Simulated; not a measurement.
A crystal relaxed with r2SCAN in a PAW code has space group Ima2 (No. 46) and a = 6.934 Å, b = 6.030 Å, c = 6.095 Å.

```
atom  site       x       y       z
   K    4a  0.0000  0.0000  0.2533
   C    4b  0.2500  0.4972  0.2480
  Xx    4b  0.2500  0.3595  0.1089
   O    4b  0.7500  0.1396  0.8898
```

r2SCAN gives an indirect gap of 5.42 eV, from X to Γ; the least direct gap is 5.52 eV at Γ. The HSE06 gap is indirect, 6.36 eV (X to Γ), below the direct gap of 6.47 eV at Γ. Meshes: r2SCAN 6×6×6, HSE06 4×4×4. r2SCAN's ε∞ is 2.1, 2.4 and 2.4 along x, y and z.

Question: Which element is Xx?
A. Sb
B. Bi
C. N
D. As

Answer: C. Xx is N: KCNO (Ima2) from a database structure. Around K lie 4 O at 2.90–2.94 Å and 4 N at 2.90–2.91 Å; around C lie 1 N at 1.19 Å and 1 O at 1.22 Å; around N lie 1 C at 1.19 Å and 4 K at 2.90–2.91 Å; around O lie 1 C at 1.22 Å and 4 K at 2.90–2.94 Å.

(Simulation; spin polarisation is off.)

The meshes of the hybrids are coarse, so their gaps aren't converged to the digits shown.

Timing: 7 timed runs behind this (inputs of 8 atoms) took 4.6 s to 2.4 min of wall time each (median 30 s), on 4 threads of Intel Xeon 6975P-C (Granite Rapids). The hosts were shared, so the times are rough. The program was a development build.
